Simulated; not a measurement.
**How far is PAW off for MgSe?**

```
CELL_PARAMETERS angstrom
4.17925 0.00000 0.00000
-2.08963 3.61934 0.00000
0.00000 0.00000 6.81672
ATOMIC_POSITIONS crystal
Mg 0.66667 0.33333 0.49831
Mg 0.33333 0.66667 0.99831
Se 0.66667 0.33333 0.87669
Se 0.33333 0.66667 0.37669
```

Atoms are numbered in the order listed.

Conventional cell: a = 4.179 Å, b = 4.179 Å, c = 6.817 Å, α = 90.00°, β = 90.00°, γ = 120.00°. Mg (atom 1) is surrounded by 4 Se at 2.55 to 2.58 Å. Se (atom 3) has 4 Mg at 2.55 to 2.58 Å as nearest neighbours.

The cell is the one relaxed in the Materials Project (mp-1018040), not relaxed further here; entries there can be hypothetical. The listed cell was then made from it by scaling, straining or moving an atom.

Levels of theory: DFT, PBE, PAW with the program's default frozen-core files, scalar-relativistic; DFT, PBE, all-electron PAW with datasets made for the crystal, scalar-relativistic; DFT, PBE, all-electron LAPW, scalar-relativistic.

For PAW: a Γ-centred 7×7×4 k mesh, Fermi–Dirac smearing of 0.01 eV, cutoff 420 eV, no spin polarisation. The crystal-made all-electron datasets (AE datasets) take a cutoff of 160 eV at this cell. LAPW targets a basis error of 0.5 meV/atom. The runs share mesh, smearing and spin set-up. Plane-wave (PAW) pressures include the program's estimate of the Pulay term.

Stress and pressure are positive in compression.

The change that made this cell: equal xx and yy strain of -1 %.

```json
{"quantity": "pressure (GPa)", "PAW": "2.17", "AE datasets": "2.17", "LAPW": "2.18"}
{"quantity": "stress xx (GPa)", "PAW": "2.49", "AE datasets": "2.49", "LAPW": "2.49"}
{"quantity": "stress zz (GPa)", "PAW": "1.54", "AE datasets": "1.54", "LAPW": "1.55"}
{"quantity": "force on Mg1, z (eV/Å)", "PAW": "0.061", "AE datasets": "0.062", "LAPW": "0.062"}
{"quantity": "force on Se3, z (eV/Å)", "PAW": "-0.061", "AE datasets": "-0.062", "LAPW": "-0.062"}
{"quantity": "band gap (eV)", "PAW": "2.771", "AE datasets": "2.766", "LAPW": "2.766"}
{"quantity": "field gradient Vzz at Mg1 (10²¹ V/m²)", "PAW": "0.18", "AE datasets": "0.19", "LAPW": "–"}
{"quantity": "field gradient Vzz at Se3 (10²¹ V/m²)", "PAW": "0.40", "AE datasets": "0.39", "LAPW": "–"}
```

PAW's pressure differs from the LAPW value by about 0.01 GPa or less. Datasets made for the crystal and LAPW share parts of one code, so their agreement isn't an independent check.

Timing: 3 timed runs behind this (inputs of 4 atoms) needed 8.5 to 60 s of wall time each, on one thread of Arm Neoverse V1. Launch command: `dft run input.yaml --threads 1 --pin off --max-ram 6144MiB --backend cpu --events-out ev --progress --plain --runs-dir out`. The hosts were shared, and the program was a development build.
